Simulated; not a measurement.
**Y3CuSiS7 — 65Cu nuclear quadrupole resonance**

Cell: a Materials Project structure (computed, not necessarily an observed phase), taken as it stands.

Space group P6_3 (No. 173); a = 9.9260, c = 5.7073 Å, γ = 120.00°.

| site | Wyckoff | site symmetry | x | y | z |
| --- | --- | --- | --- | --- | --- |
| Y | 6c | 1 | 0.3570 | 0.2288 | 0.2432 |
| Si | 2b | 3.. | 0.3333 | 0.6667 | 0.3309 |
| Cu | 2a | 3.. | 0.0000 | 0.0000 | 0.2027 |
| S11 | 6c | 1 | 0.1641 | 0.9066 | 0.2188 |
| S12 | 6c | 1 | 0.5230 | 0.1071 | 0.9808 |
| S13 | 2b | 3.. | 0.6667 | 0.3333 | 0.4607 |

One atom of each set is listed.

All values are calculated (DFT, r2SCAN, plane waves and PAW, scalar-relativistic, 500 eV cutoff, Γ-centred 4×4×5 k-points, Fermi–Dirac smearing 0.02 eV), not measured.

65Cu: I = 3/2, Q = -204.0 mb (year-2017 value). Static lattice, zero field.

(1) At which frequencies do the 65Cu NQR lines lie?

(2) And for ⁶³Cu (I = 3/2, Q = -220.0 mb) on Cu?

## Answers

(1) For I = 3/2 there is one line, ν = (|C_Q|/2)(1 + η²/3)^½.

| site | atoms | V_zz (10²¹ V/m²) | C_Q (MHz) | η | line frequencies (MHz) |
| --- | --- | --- | --- | --- | --- |
| Cu | 2 | 8.80 | -43.4 | 0.00 | 21.7 |

(2) C_Q scales with Q to -46.8 MHz, with lines at 23.4 MHz.

An axis of threefold or higher order runs through Cu, so V_zz lies along it and η is zero.

Semilocal functionals underestimate gradients at Cu(I) with two or three neighbours, in Cu₂O by a fifth to nearly a half.

The run behind this (24 atoms in its input) needed 5.3 min on one thread of Arm Neoverse V1. Launch command: `dft run input.yaml --threads 1 --pin off --max-ram 2560MiB --backend cpu --events-out ev --progress --plain --runs-dir out`. The host was shared, and the program was a development build.
